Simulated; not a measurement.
**CdHgTe2: what changed settings do**

All trials start from this input:

```yaml
crystal:
  lattice:
    - [2.3236307016, 1.341548811, 7.5833531998]
    - [-2.3236307016, 1.341548811, 7.5833531998]
    - [0.0, -2.6830976221, 7.5833531998]
  atoms:
    - { symbol: Cd, position: [0.99982653, 0.99982653, 0.99982653] }
    - { symbol: Hg, position: [0.50000908, 0.50000908, 0.50000908] }
    - { symbol: Te, position: [0.12481884, 0.12481884, 0.12481884] }
    - { symbol: Te, position: [0.62534555, 0.62534555, 0.62534555] }
basis:
  ecutwfc: 420
kpoints:
  mp_grid: { grid: [6, 6, 6] }
hamiltonian:
  xc: pbe
scf:
  occupations: { method: gaussian, width: 0.1 }
output:
  forces: true
  stress: true
  eigenvalues: true
```

Command:

```bash
dft run input.yaml --threads 1 --pin off --max-ram 1331MiB --backend cpu --events-out ev --progress --plain --runs-dir out
```

The run converges in 7 SCF iterations on 32 irreducible k-points: pressure 1.12 GPa, largest force 0.022 eV/Å, no gap.

The inputs are trials, many of them unsound on purpose. Their numbers show the effect of the settings and aren't properties of the material. Each trial's input is given as a difference from the reference's; energies are extrapolated to zero smearing where there is one, and pressure is positive in compression.

Trial 1:

```diff
 basis:
-  ecutwfc: 420
+  ecutwfc: "11 Ha"
 kpoints:
-  mp_grid: { grid: [6, 6, 6] }
+  mp_grid: { grid: [3, 3, 3] }
 hamiltonian:
-  xc: pbe
+  xc: blyp
```

The run converges in 7 SCF iterations on 6 irreducible k-points: pressure 4.30 GPa, largest force 0.193 eV/Å, no gap. It warns that the cutoff lies under the recommended one, 420 eV for these potentials. Forces of BLYP on these PAW sets can be off by 10 %.

Trial 2:

```diff
 basis:
-  ecutwfc: 420
+  ecutwfc: 310
 kpoints:
-  mp_grid: { grid: [6, 6, 6] }
+  mp_grid: { grid: [3, 3, 3] }
 hamiltonian:
+  hubbard: { sites: [{ species: Hg, l: d, u: 8.7, j: 0.34 }] }
 scf:
-  occupations: { method: gaussian, width: 0.1 }
+  occupations: { method: fixed }
+  lower_state_search: "off"
+  max_iter: 74
```

The run converges in 9 SCF iterations on 6 irreducible k-points: pressure 2.07 GPa, largest force 0.236 eV/Å, no gap. It warns that the cutoff lies under the recommended one, 420 eV for these potentials. Under a U the state reached may not be the lowest.

Trial 3 (origin moved):

```diff
 crystal:
   atoms:
-    - { symbol: Cd, position: [0.99982653, 0.99982653, 0.99982653] }
-    - { symbol: Hg, position: [0.50000908, 0.50000908, 0.50000908] }
-    - { symbol: Te, position: [0.12481884, 0.12481884, 0.12481884] }
-    - { symbol: Te, position: [0.62534555, 0.62534555, 0.62534555] }
+    - { symbol: Cd, position: [1.40682653, 1.01982653, 1.72282653] }
+    - { symbol: Hg, position: [0.90700908, 0.52000908, 1.22300908] }
+    - { symbol: Te, position: [0.53181884, 0.14481884, 0.84781884] }
+    - { symbol: Te, position: [1.03234555, 0.64534555, 1.34834555] }
 basis:
+  ecutrho_ratio: 4
 kpoints:
-  mp_grid: { grid: [6, 6, 6] }
+  mp_grid: { grid: [1, 1, 2] }
 hamiltonian:
-  xc: pbe
+  xc: lda
 scf:
+  convergence: { dr2_threshold: "1e-7 eV" }
 output:
-  forces: true
-  stress: true
+  forces: false
+  stress: false
```

The run converges in 14 SCF iterations on 2 irreducible k-points: no gap. It warns that the mesh lowers the symmetry.

Trial 4:

```diff
 kpoints:
-  mp_grid: { grid: [6, 6, 6] }
+  mp_grid: { grid: [3, 3, 3] }
```

The run converges in 7 SCF iterations on 6 irreducible k-points: energy 67.2 meV per atom above the reference, pressure 1.70 GPa, largest force 0.122 eV/Å, no gap.

Trial 5:

```diff
 kpoints:
-  mp_grid: { grid: [6, 6, 6] }
+  mp_grid: { grid: [3, 3, 1] }
```

The run converges in 9 SCF iterations on 4 irreducible k-points: energy 83.3 meV per atom above the reference, pressure 1.95 GPa, largest force 0.213 eV/Å, no gap. It warns that the mesh lowers the symmetry.

Trial 6:

```diff
 kpoints:
-  mp_grid: { grid: [6, 6, 6] }
+  mp_grid: { grid: [3, 1, 2], shift: [0.25, 0.25, 0.25] }
```

The run converges in 8 SCF iterations on 6 irreducible k-points: energy 36.0 meV per atom below the reference, pressure 0.86 GPa, largest force 0.045 eV/Å, gap on the sampled k-points 1.82 eV (the reference is a metal, so it comes from the sampling or the changed settings). It warns that the mesh lowers the symmetry.

Trial 7:

```diff
 basis:
-  ecutwfc: 420
+  ecutwfc: 190
 kpoints:
-  mp_grid: { grid: [6, 6, 6] }
+  mp_grid: { grid: [3, 3, 3], shift: [0.01, 0.52, 0.77] }
 hamiltonian:
+  hubbard:
+    sites: [{ species: Hg, l: d, u_eff: 5.0 }]
+    projectors: ortho-atomic
+  pseudopotentials: { kind: nc }
 scf:
-  occupations: { method: gaussian, width: 0.1 }
+  occupations: { method: cold, width: 0.0056 }
+  max_iter: 30
+  convergence: { dr2_threshold: "1e-10 eV" }
```

The run converges in 13 SCF iterations on 27 irreducible k-points: pressure -23.30 GPa (unreliable at so low a cutoff), largest force 0.624 eV/Å (unreliable too), no gap. It warns that the cutoff lies under the recommended one, 1120 eV for these potentials; that the count of filled bands differs between k-points; that the mesh lowers the symmetry.

Trial 8:

```diff
 basis:
-  ecutwfc: 420
+  ecutwfc: -300
 scf:
-  occupations: { method: gaussian, width: 0.1 }
+  occupations: { method: gaussian, width: 0.014 }
+  lower_state_search: "off"
+  mixing: { ndim: -1 }
+  initial_density: { chi_scale: 0, normalization: atom }
+  max_iter: 71
```

The program refuses the input:

```text
Error: YAML parse error: error: line 20 column 19: invalid u64
```

Next try, with these keys changed back:

```diff
 scf:
-  mixing: { ndim: -1 }
-  initial_density: { chi_scale: 0, normalization: atom }
```

The program refuses the input:

```text
Error: invalid value for `basis.ecutwfc`: must be finite and > 0; got -300 eV
```

Trial 9:

```diff
 kpoints:
-  mp_grid: { grid: [6, 6, 6] }
+  mp_grid: { grid: [4, 6, 1] }
 scf:
-  occupations: { method: gaussian, width: 0.1 }
+  occupations: { method: fermi_dirac, width: 0.016 }
+  max_iter: 40
```

The run converges in 8 SCF iterations on 14 irreducible k-points: energy 16.5 meV per atom above the reference, pressure 1.31 GPa, largest force 0.138 eV/Å, no gap. It warns that the mesh lowers the symmetry.

Wall time of the runs with 4 atoms in the input, where recorded: LDA single point, 4.5 s; BLYP single point, 5.4 s; PBE single point (5 runs), 6.1 to 29 s each; PBE+U single point (2 runs), 11 to 21 s each. They ran on one thread (processor not recorded). The times give a sense of scale, and aren't a controlled comparison. The program was a development build.
